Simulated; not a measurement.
# RbO: tests of the settings, part 2 of 2

The task, for RbO: sweep the mixing step, then test the length of the Broyden history.

DFT PBE, scalar-relativistic, plane waves, PAW.

**7. Mixing step set to 1**

The COD entry's cell or inner coordinates are ideal or old and differ from later refinements, so a difference from it is no clean test against experiment.

input.yaml

```yaml
crystal:
  lattice:
    - [-2.1005, 2.9915, 3.5375]
    - [2.1005, -2.9915, 3.5375]
    - [2.1005, 2.9915, -3.5375]
  atoms:
    - { symbol: Rb, position: [0.25, 0.25, 0.0] }
    - { symbol: Rb, position: [0.75, 0.75, 0.0] }
    - { symbol: O, position: [0.625, 0.0, 0.625] }
    - { symbol: O, position: [0.375, 0.0, 0.375] }
basis:
  ecutwfc: 420
kpoints:
  mp_grid: { grid: [8, 8, 8] }
hamiltonian:
  xc: pbe
scf:
  occupations: { method: gaussian, width: 0.02 }
  mixing: { beta: 1.0 }
  max_iter: 120
  lower_state_search: "off"
  initial_density: { chi_scale: 0, normalization: atom }
output:
  forces: true
  stress: true
  eigenvalues: true
```

The program printed (excerpt; [...] marks lines left out):

```text
Warning: RAYON_NUM_THREADS=2 ignored (pool sized by the plan → 2); use --threads N
[...]
Pseudopotentials: kind: paw
Pseudopotential: Rb, paw, valence charge 9, recommended cutoff 420 eV (normal), Rb.paw
Pseudopotential: O, paw, valence charge 6, recommended cutoff 420 eV (normal), O.paw
Functional definition: PBE
[...]
Crystal: 4 atoms, lattice volume = 88.914 Å³
Basis set: ecut = 420 eV, 1745 PW (Γ), exchange–correlation on 72×72×72 points (8 copies of the dense FFT grid, shifted against one another)
Bands: 19, of which v1, the nominal top of the filled ones, is band 15 counted from 1 (14 counted from 0)
Symmetry: 8 space group operations
Space group: Immm (ITA 71), of the structure as read, at distance tolerance 4.5e-5 Å
k-points: 95 of 512
[...]
SCF iter   1: F=—  HF=-7672.119701 eV  |F-HF|=—  |Δ(HF+E_count)|=         —  Δρ=1.10e-1  dr2=1.04e1  ethr=3.10e-3  ⟨swp⟩=6.2  Hψ=9177  notcnv=0
[...]
SCF iter  11: F=-7668.549037 eV  HF=-7668.549037 eV  |F-HF|=4.42e-9  |Δ(HF+E_count)|=   6.71e-8  Δρ=2.06e-6  dr2=7.16e-9  ethr=3.33e-10  ⟨swp⟩=5.8  Hψ=8029  notcnv=0
[...]
SCF converged after 11 iterations
Free energy (F): -7668.549037 eV
[...]
E sigma→0 (E₀):  -7668.549037 eV
Fermi energy:    6.865586 eV
[...]
--- Forces (eV/Å), atoms counted from 1 ---
  atom   1  Rb     0.00000000     0.00000000     0.17501822
  atom   2  Rb     0.00000000     0.00000000    -0.17501822
  atom   3  O      0.00000000     0.34870194     0.00000000
  atom   4  O      0.00000000    -0.34870194     0.00000000
[...]
--- Stress (GPa, compression-positive) ---
        0.675999       0.000000       0.000000
        0.000000       2.248096       0.000000
        0.000000       0.000000       0.796264
  P = ⅓ Tr σ = 1.2401 GPa (12.401 kbar)
--- Band table (eV; the first three rows and the last of 95) ---
  k-point 0: bands = ["-20.9993", "-20.7203", "-14.3382", "-8.3623", "-5.4684", "-5.4153", "-4.9899", "-4.7796", "-4.6601", "-4.5266", "0.6404", "2.1149", "2.1336", "5.4658", "5.9776", "7.8625", "9.0905", "10.3347", "11.4778"]
[...]
```

It took 4.5 s on 2 threads of an x86-64 CPU, shared host; peak memory 0.46 GiB.

This run gives -1917.1373 eV/atom at zero smearing, pressure 1.24 GPa, largest force 0.349 eV/Å and a gap of 1.78 eV on the mesh.

**8. Summary: the mixing step**

All start from plain superposed atomic densities.

| mixing step | converged | SCF cycles | energy above the lowest (meV/atom) | CPU time |
| --- | --- | --- | --- | --- |
| 0.02 | yes | 9 | 0.00 | 6.6 s |
| 0.2 | yes | 9 | 0.00 | 6.2 s |
| 0.4 | yes | 8 | 0.00 | 6.5 s |
| 0.6 | yes | 10 | 0.00 | 6.9 s |
| 1 | yes | 11 | 0.00 | 8.4 s |

The times were taken beside other jobs on the same host; read them as orders of magnitude.

Residual dr2 (eV) at cycles 1, 3, 5 and 9:

| mixing step | 1 | 3 | 5 | 9 |
| --- | --- | --- | --- | --- |
| 0.02 | 1.0e+01 | 6.5e-01 | 1.8e-02 | 4.7e-08 |
| 0.2 | 1.0e+01 | 3.4e-01 | 4.0e-03 | 8.2e-09 |
| 0.4 | 1.0e+01 | 2.7e-01 | 1.4e-03 | done |
| 0.6 | 1.0e+01 | 8.4e-01 | 1.2e-02 | 4.8e-07 |
| 1 | 1.0e+01 | 2.8e+00 | 2.9e-02 | 7.3e-07 |

**9. Length of the Broyden history set to 1**

input.yaml: that of step 7 with these lines changed.

```diff
@@ -18,3 +18,3 @@
   occupations: { method: gaussian, width: 0.02 }
-  mixing: { beta: 1.0 }
+  mixing: { ndim: 1, algorithm: broyden }
   max_iter: 120
```

The program printed (excerpt; [...] marks lines left out):

```text
Warning: RAYON_NUM_THREADS=2 ignored (pool sized by the plan → 2); use --threads N
[...]
[... 4 set-up lines as earlier in the session ...]
[...]
Crystal: 4 atoms, lattice volume = 88.914 Å³
Basis set: ecut = 420 eV, 1745 PW (Γ), exchange–correlation on 72×72×72 points (8 copies of the dense FFT grid, shifted against one another)
Bands: 19, of which v1, the nominal top of the filled ones, is band 15 counted from 1 (14 counted from 0)
[... 2 set-up lines as earlier in the session ...]
k-points: 95 of 512
[...]
SCF iter   1: F=—  HF=-7672.119645 eV  |F-HF|=—  |Δ(HF+E_count)|=         —  Δρ=1.10e-1  dr2=1.04e1  ethr=3.10e-3  ⟨swp⟩=6.2  Hψ=9177  notcnv=0
[...]
Free energy (F): -7668.549037 eV
[...]
E sigma→0 (E₀):  -7668.549037 eV
Fermi energy:    6.865430 eV
[...]
--- Forces (eV/Å), atoms counted from 1 ---
  atom   1  Rb     0.00000000     0.00000000     0.17503692
  atom   2  Rb     0.00000000     0.00000000    -0.17503692
  atom   3  O      0.00000000     0.34875787     0.00000000
  atom   4  O      0.00000000    -0.34875787     0.00000000
[...]
--- Stress (GPa, compression-positive) ---
        0.676103       0.000000       0.000000
        0.000000       2.248017       0.000000
        0.000000       0.000000       0.796719
  P = ⅓ Tr σ = 1.2403 GPa (12.403 kbar)
--- Band table (eV; the first three rows and the last of 95) ---
  k-point 0: bands = ["-20.9993", "-20.7203", "-14.3383", "-8.3624", "-5.4684", "-5.4153", "-4.9899", "-4.7796", "-4.6601", "-4.5266", "0.6404", "2.1148", "2.1336", "5.4658", "5.9776", "7.8622", "9.0904", "10.3348", "11.4781"]
[...]
```

It took 4.5 s on 2 threads of an x86-64 CPU, shared host; peak memory 0.45 GiB.

This run gives -1917.1373 eV/atom at zero smearing, pressure 1.24 GPa, largest force 0.349 eV/Å and a gap of 1.78 eV on the mesh.

**10. Length of the Broyden history set to 3**

input.yaml: that of step 9 with these lines changed.

```diff
@@ -18,3 +18,3 @@
   occupations: { method: gaussian, width: 0.02 }
-  mixing: { ndim: 1, algorithm: broyden }
+  mixing: { ndim: 3, algorithm: broyden }
   max_iter: 120
```

The program printed (excerpt; [...] marks lines left out):

```text
Warning: RAYON_NUM_THREADS=2 ignored (pool sized by the plan → 2); use --threads N
[...]
[... 4 set-up lines as earlier in the session ...]
[...]
Crystal: 4 atoms, lattice volume = 88.914 Å³
Basis set: ecut = 420 eV, 1745 PW (Γ), exchange–correlation on 72×72×72 points (8 copies of the dense FFT grid, shifted against one another)
Bands: 19, of which v1, the nominal top of the filled ones, is band 15 counted from 1 (14 counted from 0)
[... 2 set-up lines as earlier in the session ...]
k-points: 95 of 512
[...]
SCF iter   1: F=—  HF=-7672.119645 eV  |F-HF|=—  |Δ(HF+E_count)|=         —  Δρ=1.10e-1  dr2=1.04e1  ethr=3.10e-3  ⟨swp⟩=6.2  Hψ=9177  notcnv=0
[...]
Free energy (F): -7668.549037 eV
[...]
E sigma→0 (E₀):  -7668.549037 eV
Fermi energy:    6.865509 eV
[...]
--- Forces (eV/Å), atoms counted from 1 ---
  atom   1  Rb     0.00000000     0.00000000     0.17502148
  atom   2  Rb     0.00000000     0.00000000    -0.17502148
  atom   3  O      0.00000000     0.34873415     0.00000000
  atom   4  O      0.00000000    -0.34873415     0.00000000
[...]
--- Stress (GPa, compression-positive) ---
        0.676141       0.000000       0.000000
        0.000000       2.247561       0.000000
        0.000000       0.000000       0.796687
  P = ⅓ Tr σ = 1.2401 GPa (12.401 kbar)
--- Band table (eV; the first three rows and the last of 95) ---
  k-point 0: bands = ["-20.9993", "-20.7203", "-14.3383", "-8.3624", "-5.4684", "-5.4153", "-4.9899", "-4.7795", "-4.6601", "-4.5266", "0.6404", "2.1149", "2.1337", "5.4658", "5.9776", "7.8623", "9.0904", "10.3348", "11.4781"]
[...]
```

It took 4.5 s on 2 threads of an x86-64 CPU, shared host; peak memory 0.45 GiB.

Result: -1917.1373 eV/atom at zero smearing, pressure 1.24 GPa, largest force 0.349 eV/Å and a gap of 1.78 eV on the mesh.

**11. Length of the Broyden history set to 5**

input.yaml: that of step 10 with these lines changed.

```diff
@@ -18,3 +18,3 @@
   occupations: { method: gaussian, width: 0.02 }
-  mixing: { ndim: 3, algorithm: broyden }
+  mixing: { ndim: 5, algorithm: broyden }
   max_iter: 120
```

The program printed (excerpt; [...] marks lines left out):

```text
Warning: RAYON_NUM_THREADS=2 ignored (pool sized by the plan → 2); use --threads N
[...]
[... 4 set-up lines as earlier in the session ...]
[...]
Crystal: 4 atoms, lattice volume = 88.914 Å³
Basis set: ecut = 420 eV, 1745 PW (Γ), exchange–correlation on 72×72×72 points (8 copies of the dense FFT grid, shifted against one another)
Bands: 19, of which v1, the nominal top of the filled ones, is band 15 counted from 1 (14 counted from 0)
[... 2 set-up lines as earlier in the session ...]
k-points: 95 of 512
[...]
SCF iter   1: F=—  HF=-7672.119645 eV  |F-HF|=—  |Δ(HF+E_count)|=         —  Δρ=1.10e-1  dr2=1.04e1  ethr=3.10e-3  ⟨swp⟩=6.2  Hψ=9177  notcnv=0
[...]
Free energy (F): -7668.549037 eV
[...]
E sigma→0 (E₀):  -7668.549037 eV
Fermi energy:    6.865316 eV
[...]
--- Forces (eV/Å), atoms counted from 1 ---
  atom   1  Rb     0.00000000     0.00000000     0.17503522
  atom   2  Rb     0.00000000     0.00000000    -0.17503522
  atom   3  O      0.00000000     0.34862877     0.00000000
  atom   4  O      0.00000000    -0.34862877     0.00000000
[...]
--- Stress (GPa, compression-positive) ---
        0.676608       0.000000       0.000000
        0.000000       2.247817       0.000000
        0.000000       0.000000       0.797142
  P = ⅓ Tr σ = 1.2405 GPa (12.405 kbar)
--- Band table (eV; the first three rows and the last of 95) ---
  k-point 0: bands = ["-20.9992", "-20.7202", "-14.3385", "-8.3626", "-5.4683", "-5.4152", "-4.9898", "-4.7795", "-4.6600", "-4.5265", "0.6401", "2.1146", "2.1334", "5.4656", "5.9774", "7.8622", "9.0903", "10.3348", "11.4780"]
[...]
```

It took 3.8 s on 2 threads of an x86-64 CPU, shared host; peak memory 0.46 GiB.

Read-out: -1917.1373 eV/atom at zero smearing, pressure 1.24 GPa, largest force 0.349 eV/Å and a gap of 1.78 eV on the mesh.

**12. Length of the Broyden history set to 8**

input.yaml: that of step 11 with these lines changed.

```diff
@@ -18,3 +18,3 @@
   occupations: { method: gaussian, width: 0.02 }
-  mixing: { ndim: 5, algorithm: broyden }
+  mixing: { ndim: 8, algorithm: broyden }
   max_iter: 120
```

The program printed (excerpt; [...] marks lines left out):

```text
Warning: RAYON_NUM_THREADS=2 ignored (pool sized by the plan → 2); use --threads N
[...]
[... 4 set-up lines as earlier in the session ...]
[...]
Crystal: 4 atoms, lattice volume = 88.914 Å³
Basis set: ecut = 420 eV, 1745 PW (Γ), exchange–correlation on 72×72×72 points (8 copies of the dense FFT grid, shifted against one another)
Bands: 19, of which v1, the nominal top of the filled ones, is band 15 counted from 1 (14 counted from 0)
[... 2 set-up lines as earlier in the session ...]
k-points: 95 of 512
[...]
SCF iter   1: F=—  HF=-7672.119645 eV  |F-HF|=—  |Δ(HF+E_count)|=         —  Δρ=1.10e-1  dr2=1.04e1  ethr=3.10e-3  ⟨swp⟩=6.2  Hψ=9177  notcnv=0
[...]
Free energy (F): -7668.549037 eV
[...]
E sigma→0 (E₀):  -7668.549037 eV
Fermi energy:    6.865443 eV
[...]
--- Forces (eV/Å), atoms counted from 1 ---
  atom   1  Rb     0.00000000     0.00000000     0.17503105
  atom   2  Rb     0.00000000     0.00000000    -0.17503105
  atom   3  O      0.00000000     0.34856980     0.00000000
  atom   4  O      0.00000000    -0.34856980     0.00000000
[...]
--- Stress (GPa, compression-positive) ---
        0.676348       0.000000       0.000000
        0.000000       2.247907       0.000000
        0.000000       0.000000       0.796612
  P = ⅓ Tr σ = 1.2403 GPa (12.403 kbar)
--- Band table (eV; the first three rows and the last of 95) ---
  k-point 0: bands = ["-20.9993", "-20.7203", "-14.3384", "-8.3625", "-5.4684", "-5.4153", "-4.9899", "-4.7795", "-4.6600", "-4.5266", "0.6403", "2.1148", "2.1335", "5.4657", "5.9775", "7.8623", "9.0904", "10.3347", "11.4777"]
[...]
```

It took 3.9 s on 2 threads of an x86-64 CPU, shared host; peak memory 0.46 GiB.

This run gives -1917.1373 eV/atom at zero smearing, pressure 1.24 GPa, largest force 0.349 eV/Å and a gap of 1.78 eV on the mesh.

**13. What the length of the Broyden history changes**

Each run starts from the atoms' densities, without the program's better default start. The mixer is switched to Broyden's for this series.

| length of the Broyden history | converged | SCF cycles | energy above the lowest (meV/atom) | CPU time |
| --- | --- | --- | --- | --- |
| 1 | yes | 12 | 0.00 | 8 s |
| 3 | yes | 11 | 0.00 | 7.9 s |
| 5 | yes | 10 | 0.00 | 7.1 s |
| 8 | yes | 9 | 0.00 | 7.2 s |

CPU times come from a shared host, so they are rough.

Residual dr2 (eV) at cycles 1, 3, 5 and 9:

| length of the Broyden history | 1 | 3 | 5 | 9 |
| --- | --- | --- | --- | --- |
| 1 | 1.0e+01 | 3.4e-01 | 6.5e-03 | 1.4e-05 |
| 3 | 1.0e+01 | 3.4e-01 | 5.3e-03 | 3.6e-06 |
| 5 | 1.0e+01 | 3.4e-01 | 5.3e-03 | 5.0e-07 |
| 8 | 1.0e+01 | 3.5e-01 | 1.7e-03 | 1.2e-08 |

**14. What came out**

What follows sums up all 2 parts.

```
                                    quantity       value
                  fewest cycles, mixing step  8 with 0.4
fewest cycles, length of the Broyden history    9 with 8
```

In words: For the mixing step, the fewest cycles, 8, come with 0.4; the most, 11, with 1. All converged runs end on the same energy: here the setting changes the path, not the answer. The default mixer learns its step from the history of residuals, so the typed step mostly sets the first cycles. Cycles by length of the Broyden history: 9 for 8, up to 12 for 1. The converged energies agree, as they must where the state is the same. The listed cell is far from this method's equilibrium (1.2 GPa, forces up to 0.35 eV/Å), so its values are not those of the relaxed crystal.
